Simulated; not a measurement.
Crystal: GdZn.

```xyz
2
Lattice="3.6180 0.0000 0.0000 0.0000 3.6180 0.0000 0.0000 0.0000 3.6180" Properties=species:S:1:pos:R:3 pbc="T T T"
Gd    0.0000    0.0000    0.0000
Zn    1.8090    1.8090    1.8090
```

Program: an electronic-structure code. Alike in all runs: task band structure; potentials or basis all-electron LAPW, scalar-relativistic; spin collinear, ferromagnetic start; cell as given; k mesh 7 × 7 × 7; cutoff (eV) 197; smearing fermi-dirac 0.05 eV; basis error allowed 0.001 eV/atom.

Task: Order these runs on this cell by their pressure, lowest first.
A. level LDA
B. level r2SCAN
C. level PBEsol

Result: A (-6.0 GPa), C (-3.7 GPa), B (-1.6 GPa).

Caveats: an open f shell can end in a state above the lowest.

Run times: 3 timed runs behind this (inputs of 2 atoms) took 25 to 42 s of wall time each, on 2 threads of Arm Neoverse N1. The hosts were shared, and the program was a development build.
